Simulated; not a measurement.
## EuS: single point with PBE

**What was measured.**

From “Crystal-field mediated electronic transitions of EuS up to 35 GPa”, 2022, pmc:8786971, for a powder of EuS at 300 K: band gap 1.72 eV (optical).

The system is EuS.

```
Eu S
1.0
     0.00000    2.97850    2.97850
     2.97850    0.00000    2.97850
     2.97850    2.97850    0.00000
Eu S
1 1
Direct
  0.00000 0.00000 0.00000
  0.50000 0.50000 0.50000
```

```
Program             : unnamed code
Task                : single point
Functional          : PBE
Potentials or basis : built-in PAW
Cutoff              : 420 eV (not typed: the program's choice for these potentials)
k mesh              : 8 × 8 × 8
Occupations         : gaussian, width 0.029 eV
Spin                : collinear spin, ferromagnetic start
Starting moments    : [7.0, 0.0] μB
```

```
Pressure               : -2.5 GPa
Band gap on the k mesh : none (metal or under the smearing width)
Net moment             : 6.99 μB per cell
Absolute moment        : 7.12 μB per cell
Site moments           : Eu +6.76; S -0.06 μB
```

Levels at points of the mesh, in eV from the Fermi level:
Spin up:
```tsv
k point	band 13	band 14	band 15	band 16	band 17	band 18
(0.00, 0.00, 0.00)	0.10	0.10	0.10	0.88	1.15	1.15
(0.00, 0.00, -0.50)	-0.25	-0.22	-0.21	3.00	3.29	3.71
(0.00, -0.50, -0.50)	-0.27	-0.23	-0.05	-0.05	3.15	3.31
```
Spin down:
| k point | band 5 | band 6 | band 7 | band 8 | band 9 | band 10 | band 11 | band 12 |
| --- | --- | --- | --- | --- | --- | --- | --- | --- |
| (0.00, 0.00, 0.00) | -13.40 | -2.56 | -2.56 | -2.56 | 1.49 | 1.91 | 1.91 | 1.91 |
| (0.00, 0.00, -0.50) | -12.44 | -5.07 | -3.69 | -3.69 | 2.89 | 4.05 | 4.05 | 4.11 |
| (0.00, -0.50, -0.50) | -13.07 | -3.69 | -2.91 | -2.91 | -0.08 | 3.99 | 4.03 | 4.21 |

Wall time 3.2 s on 2 threads of Arm Neoverse V1 (shared host), peak memory 0.38 GiB.

Measured gap of EuS: 1.72 eV (optical; 300 K; powder; “Crystal-field mediated electronic transitions of EuS up to 35 GPa”, 2022, pmc:8786971). This calculation gives 0.00 eV (-1.72 eV). So large a miss can be the level of theory's own, or it may mean another phase, state or a wrong row. Spin-orbit coupling on Eu is left out. The value is that of PBE on a finite k mesh, which can miss the band edges, without temperature or zero-point motion. Semilocal functionals fall short of measured gaps as a rule. The run's magnetic order (collinear spin, ferromagnetic start) needn't be the measured crystal's.

Caveat: spin-orbit coupling is left out, which moves the levels of the heavy elements; a cell with one magnetic atom can't hold antiferromagnetic order, which such compounds often take; without U or exact exchange the f levels are misplaced, which can close gaps and shift moments and volumes. The state reached can hang on the start; a lower one may exist.
